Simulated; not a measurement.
Sr3Ti2O7: gradients before and after relaxing the atoms

Start: an entry of the Crystallography Open Database (COD), taken as it stands.

```cif
data_Sr3Ti2O7
_symmetry_space_group_name_H-M 'I4/mmm'
_symmetry_Int_Tables_number 139
_cell_length_a 3.8990
_cell_length_b 3.8990
_cell_length_c 20.4000
_cell_angle_alpha 90.000
_cell_angle_beta 90.000
_cell_angle_gamma 90.000
loop_
_atom_site_label
_atom_site_type_symbol
_atom_site_symmetry_multiplicity
_atom_site_Wyckoff_symbol
_atom_site_fract_x
_atom_site_fract_y
_atom_site_fract_z
Sr1 Sr 2 b 0.0000 0.0000 0.5000
Sr2 Sr 4 e 0.0000 0.0000 0.3150
Ti Ti 4 e 0.0000 0.0000 0.0950
O6 O 2 a 0.0000 0.0000 0.0000
O7 O 4 e 0.0000 0.0000 0.1900
O9 O 8 g 0.0000 0.5000 0.0950
```

One atom of each set is listed; the run and its k-mesh use a cell of 12 atoms with edges of 10.57, 10.57, 10.57 Å.

Method: Kohn–Sham DFT, PBE, plane waves and PAW (field gradients read without the response of the frozen cores, which leaves them typically 4 to 6 % off), scalar-relativistic, 420 eV cutoff, Γ-centred 7×7×7 k-points, Fermi–Dirac smearing 0.02 eV.

The largest force at the start is 1.1 eV/Å. Relaxing the ions at fixed cell moves them by 0.085 Å at most (atom 8, O) and 0.045 Å rms.

```json
{"site": "Sr1", "moved (Å)": "0.000", "first shell before": "12 O at 2.75–2.76 Å", "first shell after": "12 O at 2.76–2.77 Å", "V_zz before (10²¹ V/m²)": "0.45", "η before": "0.00"}
{"site": "Sr2", "moved (Å)": "0.006", "first shell before": "9 O at 2.55–2.76 Å", "first shell after": "9 O at 2.47–2.76 Å", "V_zz before (10²¹ V/m²)": "-3.03", "η before": "0.00"}
{"site": "Ti", "moved (Å)": "0.058", "first shell before": "6 O at 1.94–1.95 Å", "first shell after": "6 O at 1.95–2.00 Å", "V_zz before (10²¹ V/m²)": "-1.78", "η before": "0.00"}
{"site": "O6", "moved (Å)": "0.000", "first shell before": "2 Ti at 1.94 Å, angle 180°", "first shell after": "2 Ti at 2.00 Å, angle 180°", "V_zz before (10²¹ V/m²)": "0.58", "η before": "0.00"}
{"site": "O7", "moved (Å)": "0.085", "first shell before": "1 Ti at 1.94 Å", "first shell after": "1 Ti at 1.97 Å", "V_zz before (10²¹ V/m²)": "-0.57", "η before": "0.00"}
{"site": "O9", "moved (Å)": "0.027", "first shell before": "2 Ti at 1.95 Å, angle 180°", "first shell after": "2 Ti at 1.95 Å, angle 178°", "V_zz before (10²¹ V/m²)": "1.22", "η before": "0.82"}
```

(1) How do the gradients change?

## Answers

(1) 

```
site  V_zz after  η after  change of V_zz
 Sr1        1.30     0.00           +0.85
 Sr2       -4.50     0.00           -1.47
  Ti       0.091     0.00           +1.87
  O6        1.62     0.00           +1.04
  O7       -0.58     0.00           -0.01
  O9        1.28     0.49           +0.06
```

The largest change of V_zz is on Ti, from -1.78 to 0.091. In per cent, |V_zz| changes by +48 on Sr, +2 to +179 on O (all sites that start above 0.5, bar those whose gradient vanishes or changes sign or whose main axis turns by over 40°). Where |V_zz| stays above 0.1, η moves most on O9, from 0.82 to 0.49. V_zz changes sign on Ti (same axis).

Without spin–orbit coupling (the program notes it for Sr) the gradients can shift by some per cent, and by up to a factor of two, as the program warns.
Before: At this cell the principal stresses reach 6 GPa in size with PBE, which can matter for small gradients.

Time and hardware: of two timed runs behind this (inputs of 12 atoms), the shorter took 17 s of wall time and the longer 48 s, on one thread of AMD EPYC 9R14 (Zen 4). Launch command: `dft run input.yaml --threads 1 --pin off --max-ram 3072MiB --backend cpu --events-out ev --progress --plain --runs-dir out`. The hosts were shared, so the times are rough. The program was a development build.
